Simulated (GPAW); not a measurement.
A calculation with GPAW 26.7.0 of MgSc (cli, structure from a POSCAR):

POSCAR

```
MgSc
1.0
    3.5964512400      0.0000000000      0.0000000000
    0.0000000000      3.5964512400      0.0000000000
    0.0000000000      0.0000000000      3.5964512400
Sc Mg
1 1
Direct
    0.5000000000      0.5000000000      0.5000000000
    0.0000000000      0.0000000000      0.0000000000
```

Potentials or basis: GPAW PAW data sets (gpaw-data 1.2.1), pw.

Run with:

```bash
$ OMP_NUM_THREADS=1 gpaw run POSCAR -p 'mode=PW(800),xc=PBE,kpts={size:(7,7,7),gamma:True},occupations={name:fermi-dirac,width:0.05},nbands=21,convergence={density:1e-05,energy:1e-05},maxiter=150,txt=gpaw.txt' --properties efs -w gs.gpw
```

The cell comes from a database or a generator and needn't be the stable form of this composition.

Question: Write the same calculation in another form: ASE script, structure typed inline.

Answer: As run:

File run.py:

```python
from ase import Atoms
from ase.dft.bandgap import bandgap
from ase.io import write
from ase.units import Bohr, GPa
from gpaw import GPAW, PW
from gpaw.elf import elf_from_dft_calculation

atoms = Atoms(['Sc', 'Mg'],
              cell=[[3.59645124, 0.0, 0.0],
                    [0.0, 3.59645124, 0.0],
                    [0.0, 0.0, 3.59645124]],
              scaled_positions=[[0.5, 0.5, 0.5],
                                [0.0, 0.0, 0.0]],
              pbc=True)

calc = GPAW(mode=PW(800),
            xc='PBE',
            kpts={'size': (7, 7, 7), 'gamma': True},
            occupations={'name': 'fermi-dirac', 'width': 0.05},
            nbands=21,
            convergence={'density': 1e-05, 'energy': 1e-05},
            maxiter=150,
            txt='gpaw.txt')
atoms.calc = calc
energy = atoms.get_potential_energy()
forces = atoms.get_forces()
stress = atoms.get_stress()
calc.write('gs.gpw')
write('result.traj', atoms)
print(f'Energy: {energy:.6f} eV')
print('Forces (eV/A):')
print(forces.round(4))
print('Stress (GPa):', (stress / GPa).round(3))
print('Fermi level:', round(calc.get_fermi_level(), 4), 'eV')
print(f'Gap: {bandgap(calc)[0]:.4f} eV, direct: {bandgap(calc, direct=True)[0]:.4f} eV')

# fields on the real-space grid
write('density.cube', atoms, data=calc.get_pseudo_density() * Bohr**3)
write('potential.cube', atoms, data=calc.get_electrostatic_potential())
write('elf.cube', atoms, data=elf_from_dft_calculation(calc).data)
```

Potentials or basis: GPAW PAW data sets (gpaw-data 1.2.1), pw.

Command:

```sh
$ OMP_NUM_THREADS=1 python run.py
```

Both were run:

|  | cli, structure from a POSCAR | ASE script, structure typed inline |
| --- | --- | --- |
| Pressure | -0.1 GPa | -0.1 GPa |
| Band gap on the k mesh | none (metal or under the smearing width) | none (metal or under the smearing width) |

Keys that steer only the numerical path or the files written may differ.

Time and hardware: of two timed runs behind this (PBE single point; inputs of 2 atoms), the shorter took 35 s of wall time and the longer 36 s, on one thread of AMD EPYC (Zen 3). The hosts were shared with other jobs.
